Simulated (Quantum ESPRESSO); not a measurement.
**PtRh under changes of volume**

One of the cells (14.557 Å³/atom); the others are scaled copies at fixed shape and fractional positions:

```xyz
2
Lattice="1.3703 0.7911 4.4762 -1.3703 0.7911 4.4762 0.0000 -1.5822 4.4762" Properties=species:S:1:pos:R:3 pbc="T T T"
Pt    0.0000    0.0000    0.0000
Rh    0.0000    0.0000    6.7144
```

The cell comes from a database or a generator and needn't be the stable form of this composition.

| Property | Result |
| --- | --- |
| Program | Quantum ESPRESSO 7.5 |
| Functional | PBE |
| Potentials or basis | SSSP 1.3 efficiency PBE |
| Cutoff | 816 eV |
| Density cutoff | 5987 eV |
| k mesh | 11 × 11 × 11 |
| Occupations | fermi-dirac, width 0.05 eV |
| Spin | no spin polarisation |

```csv
volume (Å³/atom),energy over the lowest point (meV/atom),pressure (GPa)
13.684,83.08,24.8
13.975,?,?
14.266,18.48,10.5
14.557,4.16,4.6
14.848,0.00,-0.7
15.140,4.84,-5.3
15.431,17.61,-9.4
```

Problem. What does the run at 13.975 Å³/atom give?

Solution. Energy over the lowest point 44.31 meV/atom; pressure 17.2 GPa.

Worked out: A Birch-Murnaghan fit of order 3 (a polynomial in V^(-2/3)) to the other rows has its minimum at 14.83 Å³/atom with B0 = V·E''(V) = 253 GPa and B' = 5.3 at fixed shape and positions, which overstates the stiffness. It gives 44.28 meV/atom at 13.975 Å³/atom, against the run's 44.31, and -dE/dV = 17.6 GPa, against 17.2.

Energies are extrapolated to zero smearing.

Run times: 7 timed runs behind this (PBE single point; inputs of 2 atoms) needed 82 to 93 s of wall time each (median 90 s), on 2 MPI ranks of Intel Xeon Platinum 8488C (Sapphire Rapids). Launch command: `OMP_NUM_THREADS=1 mpirun -n 2 pw.x -nk 2 -in pw.in > pw.out`. The hosts were shared, so the times are rough.
